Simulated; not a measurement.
Input and command of a plane-wave DFT calculation:

```yaml
crystal:
  lattice:
    - [3.908384037, 0.2664867072, -0.1670853085]
    - [0.2664867072, 4.2102118322, 0.3943184708]
    - [-0.1670853085, 0.3943184708, 3.9849764214]
  atoms:
    - { symbol: W, position: [0.5616158207, 0.4723553371, 0.0090442522] }
    - { symbol: W, position: [0.0257360239, 0.5746570952, 0.3826897999] }
    - { symbol: W, position: [0.4124195727, -0.0016911101, 0.4261341987] }
    - { symbol: "N", position: [0.4699237051, 0.4644981631, 0.6263369442] }
    - { symbol: "N", position: [0.5148557664, -0.0859184079, 0.0764276689] }
    - { symbol: "N", position: [-0.064739976, 0.5161051898, -0.007175576] }
    - { symbol: "N", position: [0.0801890872, 0.0599937328, 0.4865427121] }
basis:
  ecutwfc: 420
kpoints:
  mp_grid: { grid: [10, 10, 10] }
hamiltonian:
  xc: pbesol
scf:
  occupations: { method: gaussian, width: 0.15 }
output:
  forces: true
  stress: true
  eigenvalues: true
  write_density: true
  write_potential: true
  elf: true
  volumetric_format: npy
```

```bash
dft run input.yaml --threads 2 --pin off --max-ram 5120MiB --backend cpu --events-out ev --progress --plain --runs-dir out
```

Processor: Intel(R) Xeon(R) Processor @ 2.70GHz, 2 threads, on a host shared with other jobs.

Problem. How long does it run, and how much memory does it take?

Solution. About 85 s on 2 threads of Intel(R) Xeon(R) Processor @ 2.70GHz (shared host), peak memory 1.1 GiB. It solves 38 bands at 504 k points (the mesh reduced by symmetry) with about 1263 plane waves, in 9 SCF iterations.
